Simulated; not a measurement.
**CdSe with an Se vacancy — gradients around a point defect**

Defect: an Se vacancy, cell charge +2, 47 atoms; a supercell of CdSe (wurtzite type, P6_3mc) built from a COD entry, with the ions relaxed around the defect (PBE).

```xyz
47
Lattice="12.9000 0.0000 0.0000 -4.3000 7.4478 0.0000 0.0000 0.0000 14.0400" Properties=species:S:1:pos:R:3 pbc="T T T"
Cd   -0.0058    2.4854   -0.5413
Cd   -0.0169    2.4787    7.1283
Cd   -2.2036    6.1721   -0.0338
Cd   -2.1305    6.2070    7.1097
Cd    4.3273    2.5219   -0.0326
Cd    4.3268    2.4829    7.0696
Cd    2.2109    6.2215    0.0043
Cd    2.1471    6.2289    7.0563
Cd    8.5562    2.5113   -0.0240
Cd    8.5471    2.4394    7.0840
Cd    6.4569    6.1506   -0.0218
Cd    6.4305    6.2223    7.1054
Cd    2.5285    1.0158    3.6993
Cd    2.1712    1.2373   10.5529
Cd    0.0472    5.4224    3.6697
Cd    0.0201    4.9938   10.5680
Cd    6.4594    1.3011    3.4735
Cd    6.4385    1.2369   10.5533
Cd    4.3651    4.9606    3.6269
Cd    4.2907    4.9646   10.5027
Cd   10.3031    0.9659    3.6994
Cd   10.7175    1.2331   10.5918
Cd    8.5896    4.9567    3.7464
Cd    8.5943    4.9510   10.4849
Se   -0.0111    2.4836    9.7507
Se   -2.2147    6.1461    2.6249
Se   -2.1379    6.2063    9.7216
Se    4.2814    2.5336    2.6110
Se    4.2994    2.4783    9.6858
Se    2.2498    6.2201    2.6393
Se    2.1457    6.2152    9.6746
Se    8.6151    2.5667    2.6230
Se    8.5905    2.4601    9.6986
Se    6.5177    6.1470    2.6273
Se    6.4464    6.2207    9.7167
Se    2.1290    1.2503    6.2182
Se    2.1940    1.2160   13.2226
Se   -0.0024    4.9390    6.1891
Se    0.0185    5.0257   13.2365
Se    6.4283    1.2331    6.1088
Se    6.4406    1.2368   13.1874
Se    4.2994    4.9709    6.2198
Se    4.3039    4.9715   13.1459
Se   10.7473    1.2569    6.2061
Se   10.6987    1.2100   13.2529
Se    8.5985    4.9604    6.3145
Se    8.5908    4.9556   13.1338
```

Atom numbers follow the list; atoms alike are taken as one site, whose name carries the number of the first.

The vacancy sits at fractional position (0.1111, 0.3333, 0.1925).

All values are calculated (DFT, PBE, plane waves and PAW, scalar-relativistic, 420 eV cutoff, Γ-centred 2×3×2 k-points, Fermi–Dirac smearing 0.01 eV, cell charge +2), not measured.

V_zz is the principal component of the electric field gradient with the largest magnitude, and η = (V_xx − V_yy)/V_zz.

The last gradient column comes from a run on the pure host: its own cell of 4 atoms at the same lattice, PBE, 9×9×5 k-points, ions relaxed with PBE. Small differences can come from the two k-meshes.

Question: List the sites by distance from the defect with their parameters.

Answer: The run is not spin-polarised.

| site | atoms alike | distance (Å) | V_zz (10²¹ V/m²) | η | V_zz (η) in the pure host |
| --- | --- | --- | --- | --- | --- |
| Cd13 | 1 | 3.09 | 24.8 | 0.07 | 0.079 (0.00) |
| Cd15 | 1 | 3.10 | 24.7 | 0.10 | 0.079 (0.00) |
| Cd21 | 1 | 3.17 | 24.9 | 0.04 | 0.079 (0.00) |
| Cd1 | 1 | 3.24 | 24.4 | 0.02 | 0.079 (0.00) |
| Se38 | 1 | 4.26 | 6.93 | 0.39 | 0.29 (0.00) |
| Se26 | 1 | 4.28 | -6.75 | 0.76 | 0.29 (0.00) |
| Se28 | 1 | 4.28 | 5.99 | 0.31 | 0.29 (0.00) |
| Se32 | 1 | 4.29 | 4.68 | 0.30 | 0.29 (0.00) |
| Se36 | 1 | 4.29 | 7.06 | 0.37 | 0.29 (0.00) |
| Se27 | 1 | 8.23 | 0.83 | 0.19 | 0.29 (0.00) |
| Cd18 | 1 | 9.02 | 0.82 | 0.22 | 0.079 (0.00) |

The nearest sites are listed, then the nearest (where missing) and the farthest of each element: 11 of 47 sites, with |V_zz| up to 6.57 on the others.

Against the pure host, among the host's own atoms, the gradient tensor moves most on Cd21 at 3.17 Å, by 24.9 along its most changed direction (V_zz from 0.079 to 24.9, now along another axis); on Cd18, the farthest listed (9.02 Å), it moves by 0.75. On Cd13, Cd15, Cd21, Se28 and Se32 the largest value lies along another axis than in the host, so the two V_zz can't be compared directly.

The defect repeats with the cell of 47 atoms, so it feels its images. Se26, Se27 and Cd18 lie about as near to a second image as to the first, so V_zz and η there (zeros too) aren't those beside a lone defect. The shape of the repeated cell lowers the symmetry of the defect's site from 3m to 1, so η and the spread among like neighbours partly reflect the cell. A uniform background compensates the cell's charge. Without spin–orbit coupling (the program notes it for Cd) the gradients can shift by some per cent, and by up to a factor of two as the program warns. With a gap of 0.6 eV on this mesh, small gradients can still move by 0.1 × 10²¹ V/m² or more as the k-mesh gets denser.

The relaxation (6 steps) took 19 min of wall time (72 min of CPU time) and 7 GiB at its peak, on 4 threads of Arm Neoverse V2 (aarch64; 8 cores open to the job, memory cap 10.0 GiB, no GPU), a shared host with a load of 0.4 a core.
